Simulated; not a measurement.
## Several inputs for TeO₂

Cell: a structure deposited in the COD, taken as it stands.

Space group P4_12_12 (No. 92); a = 4.8082, c = 7.6120 Å.

| site | Wyckoff | site symmetry | x | y | z |
| --- | --- | --- | --- | --- | --- |
| Te | 4a | ..2 | 0.0268 | 0.0268 | 0.0000 |
| O | 8b | 1 | 0.1386 | 0.2576 | 0.1862 |

One atom of each set is listed.

Reference run. Level of theory: DFT, PBE, plane waves and PAW, scalar-relativistic, 420 eV cutoff, Γ-centred 4×4×3 k-points, Fermi–Dirac smearing 0.02 eV.

It gives V_zz (10²¹ V/m²) Te -46.6 (η 0.40), O 12.16 (η 0.45). Each of these runs changes the input as listed (caps on SCF iterations aside):

A. scf.lower_state_search: not typed → off; scf.convergence.dr2_threshold: not typed → 1e-11
B. total_charge: not typed → -1; scf.mixing.algorithm: not typed → msr1; scf.mixing.beta: not typed → 0.05; scf.mixing.ndim: not typed → 4

Problem. Which of these changes matter for the gradients?

Solution. 

| run | Te V_zz (η) | O V_zz (η) | largest change of a gradient tensor, all atoms | note |
| --- | --- | --- | --- | --- |
| A | -46.6 (0.40) | 12.16 (0.45) | 0.00 | converged |
| B | -35.1 (0.72) | 12.06 (0.45) | 16.98 | converged; cell charge -1 on a uniform background; no gap left; odd number of electrons without spin polarisation |

Run B moves them most, on Te (V_zz from -46.6 to -35.1).

In run B the shift comes from total_charge: the other keys steer the path to self-consistency or leave the density as it is.

On the reference run: The calculated pressure of 8 GPa (PBE) comes partly from the unrelaxed atoms: it is 3.0 GPa once they are relaxed in the same cell. The largest force is 1.0 eV/Å, so the atoms aren't at the calculated equilibrium and relaxing them would move these values. Without spin–orbit coupling the gradients at and beside Te can be off by some per cent, at some sites by more.

Timing: 4 timed runs behind this (inputs of 12 atoms) took 15 to 33 s of wall time each, on one thread of Intel Xeon Platinum 8375C (Ice Lake). Launch command: `dft run input.yaml --threads 1 --pin off --max-ram 2560MiB --backend cpu --events-out ev --progress --plain --runs-dir out`. The hosts were shared, and the program was a development build.
